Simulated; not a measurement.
Band structure of NaCuTe

```
Na Cu Te
1.0
     4.38000    0.00000    0.00000
     0.00000    4.38000    0.00000
     0.00000    0.00000    7.11000
Na Cu Te
2 2 2
Direct
  0.50000 0.00000 0.16600
  0.00000 0.50000 0.83400
  0.00000 0.00000 0.50000
  0.50000 0.50000 0.50000
  0.50000 0.00000 0.72300
  0.00000 0.50000 0.27700
```

Atom numbers follow the list: Na1, Na2, Cu3, Cu4, Te5, Te6.

The conventional cell has a = 4.380 Å, b = 4.380 Å, c = 7.110 Å, α = 90.00°, β = 90.00°, γ = 90.00°. Around Na (atom 1) lie 5 Te at 3.15 to 3.20 Å and 4 Cu at 3.23 Å. Around Cu (atom 3) lie 4 Te at 2.70 Å and 4 Cu at 3.10 Å. Te (atom 5) is surrounded by 4 Cu at 2.70 Å.

The cell is COD entry 7221371, as deposited and not checked against the literature; nothing was relaxed.

Spin–orbit coupling is left out, though it moves levels of the heavy atoms by tenths of an eV or more.

Method: DFT, PBE, all-electron LAPW, scalar-relativistic.

Settings: a Γ-centred 7×7×5 k mesh, Fermi–Dirac smearing of 0.03 eV, basis error target 1 meV/atom, no spin polarisation.

Points in fractions of the reciprocal vectors of this cell: Γ (0, 0, 0), X (0, 0.5, 0), M (0.5, 0.5, 0), Z (0, 0, 0.5), R (0, 0.5, 0.5), A (0.5, 0.5, 0.5). The path joins them by straight lines in the order Γ–X–M–Γ–Z–R–A–Z–X; legs that retrace an earlier one aren't tabulated. Energies are in eV from the top of the valence band.

Metal or insulator at this level of theory?

An insulator or semiconductor: gap 0.62 eV, direct at Γ.

Tabulate bands 50 to 55, counted from the lowest band of the run, along the path.


```
k (1/Å)  point  band 50  band 51  band 52  band 53  band 54  band 55
   0.00      Γ    -0.46     0.00     0.00     0.62     1.42     1.86
   0.18           -0.63    -0.55    -0.03     1.24     1.65     2.47
   0.36           -1.19    -0.85    -0.12     1.86     1.91     3.20
   0.54           -1.24    -0.94    -0.31     2.15     2.43     3.38
   0.72      X    -1.45    -0.60    -0.60     2.48     2.48     3.79
   0.90           -1.48    -0.96    -0.96     2.90     2.90     3.36
   1.08           -1.66    -1.36    -1.36     2.12     2.12     3.00
   1.26           -1.88    -1.56    -1.56     1.62     1.62     2.27
   1.43      M    -2.05    -1.63    -1.63     1.58     1.58     1.86
   1.69           -1.65    -1.62    -1.45     1.67     1.75     2.46
   1.94           -1.20    -1.20    -1.07     2.25     2.53     3.80
   2.20           -0.73    -0.61    -0.45     1.78     2.24     2.67
   2.45      Γ    -0.46     0.00     0.00     0.62     1.42     1.86
   2.56           -0.70    -0.04    -0.04     0.94     1.44     1.90
   2.67           -1.07    -0.12    -0.12     1.49     1.52     2.02
   2.78           -1.33    -0.21    -0.21     1.54     1.94     2.29
   2.89      Z    -1.43    -0.24    -0.24     1.57     2.04     2.51
   3.07           -1.34    -0.54    -0.25     1.75     2.60     2.66
   3.25           -1.13    -0.89    -0.28     1.59     2.38     3.00
   3.43           -0.95    -0.88    -0.38     1.23     1.79     3.08
   3.61      R    -0.94    -0.58    -0.58     1.28     1.28     3.49
   3.79           -1.19    -0.85    -0.85     1.72     1.72     3.57
   3.97           -1.65    -1.17    -1.17     2.36     2.36     3.08
   4.15           -1.95    -1.49    -1.49     2.88     2.88     3.10
   4.33      A    -2.14    -1.59    -1.59     3.10     3.10     3.48
   4.58           -1.64    -1.58    -1.27     2.38     2.72     3.54
   4.83           -1.44    -1.14    -0.70     2.15     2.86     3.49
   5.09           -1.27    -0.73    -0.38     2.40     2.72     3.00
   5.34      Z    -1.43    -0.24    -0.24     1.57     2.04     2.51
   5.55           -1.29    -0.49    -0.22     1.70     2.29     2.66
   5.76           -1.24    -0.68    -0.20     1.46     2.13     3.57
   5.97           -1.14    -0.93    -0.32     1.93     2.36     3.48
   6.18      X    -1.45    -0.60    -0.60     2.48     2.48     3.79
```

Kohn–Sham gaps of semilocal functionals usually fall short of measured ones.

The run behind this (6 atoms in its input) took 1.9 min of wall time on 2 threads (processor not recorded). The program was a development build.
